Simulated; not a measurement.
## Relaxation of HfSeS

The calculation used DFT PBE, scalar-relativistic, plane waves, PAW. Settings: 420 eV cutoff, 9×9×4 k-mesh, Gaussian smearing of 0.02 eV, no spin polarisation.

What was changed: biaxial strain in the a-b plane, c and atoms relaxed: +6.0 %.

Spin–orbit coupling is left out, which can shift energies with elements as heavy as these.

Input:

```yaml
crystal:
  lattice:
    - [3.9335684078, 0.0, 0.0]
    - [-1.9667842039, 3.4065701687, 0.0]
    - [0.0, 0.0, 6.6316887422]
  atoms:
    - { symbol: Hf, position: [0.6666666667, 0.3333333333, 0.9878396281] }
    - { symbol: Se, position: [0.0, 0.0, 0.2154698899] }
    - { symbol: S, position: [0.3333333333, 0.6666666667, 0.796690482] }
basis:
  ecutwfc: 420
kpoints:
  mp_grid: { grid: [9, 9, 4] }
hamiltonian:
  xc: pbe
scf:
  occupations: { method: gaussian, width: 0.02 }
output:
  forces: true
  stress: true
  eigenvalues: true
relax:
  adjacent_minimum: "off"
  f_tol: 0.008
  max_steps: 40
  cell: { stress_tol: 0.015, fix: [a, b, gamma] }
```

F is the free energy. Steps run on the plane waves of an earlier cell, but the last one, and at times one on the way, on a freshly chosen basis, so a repeated geometry can differ a little in energy. The held parts of the cell keep their stress, so P needn't end at zero.

At step 2 the energy rises: a step can overshoot before the optimiser corrects it.

Steps:

| step | F − F(1) (eV) | largest force component (eV/Å) | V (Å³/atom) | P (GPa) |
| --- | --- | --- | --- | --- |
| 1 | 0.0000 | 0.192 | 29.621 | -3.52 |
| 2 | 0.0071 | 0.361 | 29.689 | -5.15 |
| 3 | -0.0027 | 0.003 | 29.683 | -4.08 |
| 4 | -0.0027 | 0.003 | 29.743 | -4.07 |
| 5 | -0.0028 | 0.001 | 29.979 | -4.05 |
| 6 | -0.0028 | 0.003 | 30.342 | -4.00 |
| 7 | -0.0028 | 0.002 | 30.381 | -4.01 |
| 8 | -0.0028 | 0.000 | 30.438 | -4.00 |
| 9 | -0.0031 | 0.000 | 30.438 | -4.00 |

Relaxed structure:

```cif
data_structure
_symmetry_space_group_name_H-M 'P 1'
_symmetry_Int_Tables_number 1
_cell_length_a 3.9336
_cell_length_b 3.9336
_cell_length_c 6.8145
_cell_angle_alpha 90.000
_cell_angle_beta 90.000
_cell_angle_gamma 120.000
_cell_volume 91.31
loop_
_atom_site_label
_atom_site_type_symbol
_atom_site_fract_x
_atom_site_fract_y
_atom_site_fract_z
_atom_site_occupancy
Hf1 Hf 0.66667 0.33333 0.98736 1
Se1 Se 0.00000 0.00000 0.21244 1
S1 S 0.33333 0.66667 0.80020 1
```

The structure is trigonal, space group P3m1 (No. 156). The conventional cell has a = 3.934 Å, b = 3.934 Å, c = 6.815 Å, α = 90.00°, β = 90.00°, γ = 120.00°. Hf (site symmetry 3m) is surrounded by 3 S at 2.60 Å and 3 Se at 2.74 Å. Around Se (site symmetry 3m) lie 3 Hf at 2.74 Å. Around S (site symmetry 3m) lie 3 Hf at 2.60 Å.

The run converged. The run took about 50 core-seconds.